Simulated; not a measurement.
Runs of the program on SiO2. The structure is trigonal, space group P3_121 (No. 152). The conventional cell has a = 4.915 Å, b = 4.915 Å, c = 5.431 Å, α = 90.00°, β = 90.00°, γ = 120.00°. Si (site symmetry 2) is surrounded by 4 O at 1.61 to 1.62 Å. O (site symmetry 1) has 2 Si at 1.61 to 1.62 Å as nearest neighbours. The cell comes from a database or a generator and needn't be the stable form of this composition.

```tsv
task	level	cell	k mesh	cutoff (eV)	points for each segment of the path	mesh quality	gap on the mesh (eV)	pressure (GPa)	largest force (eV/Å)
relaxation of the atoms	PBE	atoms relaxed from: strained by +1 %	5 × 5 × 4	420	-	not flagged	5.84	2.1	-
single point	PBE	as given	3 × 3 × 2	420	-	coarse	5.95	(b)	0.28
band structure	LDA	as given	6 × 6 × 5	420	10	not flagged	5.71	-2.0	0.06
single point	PBE	as given	6 × 6 × 5	250	-	not flagged	5.74	(a)	0.52
relaxation of cell and atoms	PBEsol+D3(BJ)	relaxed	6 × 6 × 5	420	-	not flagged	5.82	0.0	-
```

Alike in all rows: potentials or basis built-in PAW; no spin polarisation; smearing fermi-dirac 0.05 eV.

Problem. Fill in the values left out.

Solution. (a) 8.2; (b) 5.5.

Caveats: some runs use coarse meshes; odd divisions of the mesh miss points on the zone boundary, where band edges often lie, so the gap on the mesh can be too wide (some runs); the PAW data sets come from PBE, with cores solved anew for the run's functional, which leaves a small shift of forces and pressure (some runs); the thresholds are loose for stress (some runs); the pressure holds a Pulay correction of +72.3 GPa for the finite cutoff (some runs); the cutoff lies under the one recommended for these potentials (some runs); the plane-wave basis is chosen anew once the cell has moved, so the energies of steps on either side of that aren't comparable (some runs).

A k mesh can miss the band edges.

Wall times with 9 atoms in the input: PBE single point (2 runs), 0.75 to 1.4 s each; LDA band structure, 18 s; PBE relaxation, 20 s; PBEsol+D3(BJ) cell relaxation, 28 s. They ran on 4 threads of Arm Neoverse V1 or Arm Neoverse V2. Launch command: `dft run input.yaml --threads 4 --pin off --max-ram 11264MiB --backend cpu --events-out ev --progress --plain --runs-dir out`. This isn't a like-for-like benchmark. The hosts were shared with other jobs. The program was a development build.
